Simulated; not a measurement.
## MgPd: zone-centre modes under pressure

MgPd, Pm-3m, a = 3.143 Å. The structure is a COD entry; whether it is the stable form wasn't checked. The program: PBEsol, PAW, 420 eV, Γ-centred 14×14×14 mesh on 2 atoms, Fermi-Dirac smearing 0.15 eV; no spin polarisation. Cell and atoms are relaxed at each pressure with the symmetry kept; optical modes at Γ by linear response, in cm⁻¹, the highest.

| P (GPa) | V (Å³/atom) | ω1 |
| --- | --- | --- |
| 0 | 15.526 | 248.1 |
| 3 | 15.110 | 260.9 |
| 10 | 14.332 | ? |

Q: Get the mode's Grüneisen parameter γ = −d ln ω/d ln V from the other rows and predict the missing frequency.

A: ln(V/V0) = 0.0000, -0.0272, -0.0800; a line through ln(ω/ω0) of the 2 known rows gives ω1: γ = 1.849, predicted 287.7, computed 286.3. The miss is 0.5 %, or 4 % of the shift under pressure, so a constant γ serves at that level. In a metal these frequencies hang on the mesh and smearing.

Cost: 3 runs of about 2.2 core-minutes in all, on Arm Neoverse V1 (shared hosts).